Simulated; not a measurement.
This session for cell relaxations under several functionals of HgO, space group Fm-3m with the program, Python API holds a mistake.

Interactive session:
```pycon
>>> import dft as az
>>> import numpy as np
>>> from pymatgen.core import Lattice, Structure
>>> from pymatgen.io.ase import AseAtomsAdaptor
>>> def edges_and_angles(cell):
...     cell = np.asarray(cell)
...     a, b, c = np.linalg.norm(cell, axis=1)
...     cosines = cell[1] @ cell[2] / (b * c), cell[0] @ cell[2] / (a * c), cell[0] @ cell[1] / (a * b)
...     return (a, b, c, *np.degrees(np.arccos(cosines)))
...
>>> pmg_structure = Structure(
...     Lattice([(0.0, 2.4669, 2.4669), (2.4669, 0.0, 2.4669), (2.4669, 2.4669, 0.0)]),
...     ["Hg", "O"],
...     [
...         (0.0, 0.0, 0.0),
...         (0.5, 0.5, 0.5),
...     ],
... )
>>> crystal = az.Crystal.from_ase(AseAtomsAdaptor.get_atoms(pmg_structure))
>>> crystal.resolved().sites[-1]
Site(symbol='O', position=(0.5, 0.5, 0.5), moment=None, axis=None, held=None, saved=None)
>>> calculation = (
...     crystal.calculation()
...     .kpoints(7, 7, 7, center="gamma")
...     .occupations("Fixed")
...     .relax(cell=True, force_tolerance=0.02)
... )
>>> levels = [("pbesol", "none"), ("lda", "none"), ("revpbe", "d3bj"), ("pbe", "d4")]
>>> print("level            a       b       c    alpha   beta  gamma  V/atom  steps")
level            a       b       c    alpha   beta  gamma  V/atom  steps
>>> for name, dispersion in levels:
...     seen = []
...     run = calculation.functional(name, dispersion=dispersion).session().plan()
...     outcome = run.execute(on_event=lambda e: seen.append(e) if e["event"] == "relax_step" else None)
...     cell = outcome.lattice.cell_ang
...     label = name if dispersion == "none" else f"{name}+{dispersion}"
...     print("{:13s} {:7.4f} {:7.4f} {:7.4f} {:6.2f} {:6.2f} {:6.2f}".format(label, *edges_and_angles(cell)), f"{abs(np.linalg.det(cell)) / len(outcome.lattice.sites):7.3f} {len(seen):5d}")
...
DeckWarning: basis.ecutwfc = 420 eV, auto-derived from the records' recommended cutoffs: set by Hg (normal level)
RunWarning: iter 1: σ=0 fill of 13 bands saw a band overlap (occupied 12.2384 eV > unoccupied 10.5603 eV) — on an unconverged iterate often a transient of an unconverged empty band; one that stands at the close is told there (band_overlap_at_count); if the run fails to converge, the spectrum is likely genuinely [...]
RunWarning: a fill by count may have filled part of one level: at k-index 0 the highest filled band, 11.285752 eV, and the lowest empty band, 11.285752 eV, stand 1.954e-14 eV apart, within the solve's uncertainty, 4.472e-6 eV. If they are one level, whatever splits it, however little, can move the result. A smearing [...]
RunWarning: the bands overlap at the fill by count (13 filled at each k-point of a channel): the highest filled level, 13.253072 eV at k-index 3, stands 1.9673 eV over the lowest empty one, 11.285752 eV at k-index 0, so that a fill of the lowest levels lies lower and no gap is reported. A metal, or a carrier in a [...]
pbesol         3.4211  3.4211  3.4211  60.00  60.00  60.00  14.157     7
RunWarning: this SCF's forces and stress, whichever it reports, may be less accurate than they should be. Ahead of them the orbitals were solved, by the loop's own last solve, its closing phase or the close (the residual-converged pass), until each band's occupation times the norm of its residual had passed under [...]
lda            3.3825  3.3825  3.3825  60.00  60.00  60.00  13.683     7
revpbe+d3bj    3.4562  3.4562  3.4562  60.00  60.00  60.00  14.597     7
pbe+d4         3.4547  3.4547  3.4547  60.00  60.00  60.00  14.578     7
```

No error stopped it. What is wrong with the input all the same?

The fault: fixed occupations, though the bands overlap at this level of theory. The correction:

```diff
--- before
+++ after
@@
     .kpoints(7, 7, 7, center="gamma")
-    .occupations("Fixed")
+    .occupations("fermi_dirac", width=0.05)
     .relax(cell=True, force_tolerance=0.02)
```

Interactive session:
```pycon
[earlier lines as before]
>>> calculation = (
...     crystal.calculation()
...     .kpoints(7, 7, 7, center="gamma")
...     .occupations("fermi_dirac", width=0.05)
...     .relax(cell=True, force_tolerance=0.02)
... )
>>> levels = [("pbesol", "none"), ("lda", "none"), ("revpbe", "d3bj"), ("pbe", "d4")]
>>> print("level            a       b       c    alpha   beta  gamma  V/atom  steps")
level            a       b       c    alpha   beta  gamma  V/atom  steps
>>> for name, dispersion in levels:
...     seen = []
...     run = calculation.functional(name, dispersion=dispersion).session().plan()
...     outcome = run.execute(on_event=lambda e: seen.append(e) if e["event"] == "relax_step" else None)
...     cell = outcome.lattice.cell_ang
...     label = name if dispersion == "none" else f"{name}+{dispersion}"
...     print("{:13s} {:7.4f} {:7.4f} {:7.4f} {:6.2f} {:6.2f} {:6.2f}".format(label, *edges_and_angles(cell)), f"{abs(np.linalg.det(cell)) / len(outcome.lattice.sites):7.3f} {len(seen):5d}")
...
DeckWarning: basis.ecutwfc = 420 eV, auto-derived from the records' recommended cutoffs: set by Hg (normal level)
pbesol         3.4176  3.4176  3.4176  60.00  60.00  60.00  14.113     7
lda            3.3794  3.3794  3.3794  60.00  60.00  60.00  13.645     7
revpbe+d3bj    3.4525  3.4525  3.4525  60.00  60.00  60.00  14.550     7
pbe+d4         3.4511  3.4511  3.4511  60.00  60.00  60.00  14.533     7
```

Notes:
- Forces vanish by symmetry, so the ions can't move, and the end may be a saddle.
- Dispersion corrections can be off by several per cent in the lattices of metals, and by several GPa in the pressure at a fixed cell.
- The mesh is modest for a metal, so energies can be off by several to tens of meV an atom and pressures by half a GPa or more; differences at equal mesh fare better.
- Edges and angles are those of the cell as typed, here a primitive one, not of the conventional cell.
- Spin-orbit coupling, which matters for elements this heavy, is left out.
- The structure comes from a database of computed cells and needn't be a stable or known phase.
- Warnings are shown shortened and without file and line.
- Timing: 12 s on 1 thread of Intel(R) Xeon(R) 6975P-C (Granite Rapids) (shared host), peak memory 0.46 GiB.

(Lines on the test bed's own set-up are left out of the output.)
